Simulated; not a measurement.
Stress against strain in CaGaSiH

```yaml
crystal:
  lattice:
    - [4.09110, 0.00000, 0.00000]
    - [-2.04555, 3.54300, 0.00000]
    - [0.00000, 0.00000, 4.76280]
  atoms:
    - { symbol: Ca, position: [0.33333, 0.66667, 0.00000] }
    - { symbol: Ga, position: [0.00000, 0.00000, 0.55680] }
    - { symbol: Si, position: [0.66667, 0.33333, 0.43370] }
    - { symbol: H, position: [0.00000, 0.00000, 0.92500] }
```

Atoms are numbered in the order listed.

The cell is COD entry 4124017, as deposited and not checked against the literature; nothing was relaxed.

Level of theory: DFT, PBEsol, all-electron LAPW, scalar-relativistic.

Numerical set-up: a Γ-centred 8×8×6 k mesh, Fermi–Dirac smearing of 0.02 eV, basis error target 1 meV/atom, no spin polarisation.

The strain is applied along the Cartesian axes of the cell as listed (the other components stay zero). Fractional coordinates are held (clamped ions).

σ is the change of stress from the unstrained cell, whose pressure is -2.31 GPa (positive in compression); in σ tension is positive, so slopes are stress–strain coefficients at that pressure.

Only quantities that a quadratic follows smoothly over the whole series are listed; rougher ones are left out.

```tsv
εxx = εyy	σzz (GPa)	σxx (GPa)
-0.0200	-0.80	-4.09
0.0000	0.00	0.00
0.0100	0.34	1.73
0.0200	0.64	3.27
```

Task: Fit the series and read off the stiffness at zero strain.

Result: Least-squares fits y = p0 + p1 x + p2 x² to the rows give σzz (GPa): p1 = 36, p2 = -200; σxx (GPa): p1 = 184, p2 = -1000. So C13 + C23 = 36 GPa and C11 + C12 = 184 GPa, for these axes.

Task: One run, at εxx = εyy = -0.0100, is withheld. Predict its row.

Result: The fits give -0.38, -1.94; the run gave -0.38, -1.93.

Cost: 5 timed runs behind this (inputs of 4 atoms) took 89 s to 1.7 min of wall time each (median 96 s), on one thread of Arm Neoverse V1 or Arm Neoverse V2. Launch command: `dft run input.yaml --threads 1 --pin off --max-ram 4096MiB --backend cpu --events-out ev --progress --plain --runs-dir out`. The hosts were shared, and the program was a development build.
